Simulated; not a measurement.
## CuF2: band structure with LDA

The system is CuF2.

```xyz
3
Lattice="-1.8664 1.8664 5.9669 1.8664 -1.8664 5.9669 1.8664 1.8664 -5.9669" Properties=species:S:1:pos:R:3 pbc="T T T"
Cu    0.0000    0.0000    0.0000
F     1.8664    0.0000    0.0000
F     0.0000    1.8664    0.0000
```

The cell comes from a database or a generator and needn't be the stable form of this composition.

| Property | Result |
| --- | --- |
| Program | unnamed code |
| Task | band structure |
| Functional | LDA |
| Potentials or basis | built-in PAW |
| Cutoff | 420 eV (not typed: the program's choice for these potentials) |
| k mesh | 10 × 10 × 10 |
| Occupations | fermi-dirac, width 0.05 eV |
| Spin | no spin polarisation |
| Path | [["G", "X", "Y", "S", "G", "Z", "S1", "N", "P", "Y1", "Z"], ["X", "P"]] |
| Points for each segment of the path | 14 |

```json
{"Pressure": "-3.4 GPa", "Band gap on the k mesh": "none (metal or under the smearing width)"}
```

Stress tensor (GPa, compression positive):
```
-5.06  0.00  0.00
 0.00 -5.06  0.00
 0.00  0.00 -0.02
```

Levels at the corners of the path, in eV from the Fermi level:
```tsv
point	band 13	band 14	band 15	band 16	band 17	band 18	band 19	band 20
Γ	-1.90	-1.51	-1.51	-1.47	-1.32	3.80	7.66	8.41
X	-1.03	-0.52	-0.44	-0.44	1.73	7.64	8.85	9.83
Y	-1.03	-0.54	-0.47	-0.46	1.66	7.59	8.70	9.90
S	-1.50	-1.31	-0.69	-0.46	-0.20	6.90	7.02	8.52
Γ	-1.90	-1.51	-1.51	-1.47	-1.32	3.80	7.66	8.41
Z	-1.90	-1.51	-1.51	-1.47	-1.31	4.43	5.58	11.27
S1	-1.50	-1.31	-0.69	-0.46	-0.20	6.90	7.02	8.52
N	-1.50	-1.31	-0.68	-0.44	-0.18	6.82	7.21	8.87
P	-1.03	-0.52	-0.44	-0.44	1.73	7.64	8.85	10.15
Y1	-1.03	-0.54	-0.47	-0.46	1.66	7.59	8.70	9.90
Z	-1.90	-1.51	-1.51	-1.47	-1.31	4.43	5.58	11.27
X	-1.03	-0.52	-0.44	-0.44	1.73	7.64	8.85	9.83
P	-1.03	-0.52	-0.44	-0.44	1.73	7.64	8.85	10.15
```

Run time: 20 s on 2 threads of Intel(R) Xeon(R) Processor @ 2.50GHz (Skylake/Cascade Lake), with other jobs on the host, peak memory 0.52 GiB.

Caveat: the pressure holds a Pulay correction of +0.4 GPa for the finite cutoff; an odd number of electrons without spin polarisation forces a metal; a magnetic or distorted state may lie lower; the run has no spin polarisation; semilocal functionals often make such compounds metallic where correlation or magnetic order opens a gap, which also shifts bond lengths; the PAW data sets come from PBE, with cores solved anew for the run's functional, which leaves a small shift of forces and pressure. With open d or f shells a metallic result of LDA can be an artefact of self-interaction; +U or a hybrid may open a gap.
